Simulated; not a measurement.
# Ba$_{2}$MgH$_{6}$: zone-centre modes

These are results of an electronic-structure code, DFT PBEsol, scalar-relativistic, plane waves, PAW, not measurements. Settings: plane waves to 420 eV, k-mesh 6×6×6 (Γ-centred), Gaussian smearing 0.05 eV. No spin polarisation.

The starting cell (relaxed at this level; it needn't be the usual structure):

```
Ba Mg H
1.0
     5.61056    0.00000    0.00000
    -2.80528    4.85889    0.00000
     0.00000    0.00000    4.45446
Ba Mg H
2 1 6
Direct
  0.66667 0.33333 0.26715
  0.33333 0.66667 0.73285
  0.00000 0.00000 0.00000
  0.82630 0.65260 0.77285
  0.82630 0.17370 0.77285
  0.34740 0.17370 0.77285
  0.17370 0.34740 0.22715
  0.17370 0.82630 0.22715
  0.65260 0.82630 0.22715
```

Harmonic modes by finite displacements of 0.02 Å, without the LO–TO term.

Task: At this geometry, is the structure stable against these modes?

Result: Yes: no mode is imaginary beyond 10 cm⁻¹, and only the three translations lie near zero.

Task: List the wavenumbers in cm⁻¹.

Result: 0, 0, 0, 102, 106, 106, 171, 249, 249, 462, 573, 573, 606, 606, 620, 651, 723, 723, 747, 747, 812, 961, 961, 1061, 1073, 1073, 1196.

Cost: 1 run of about 2.2 core-minutes, on Arm Neoverse V1 (shared hosts).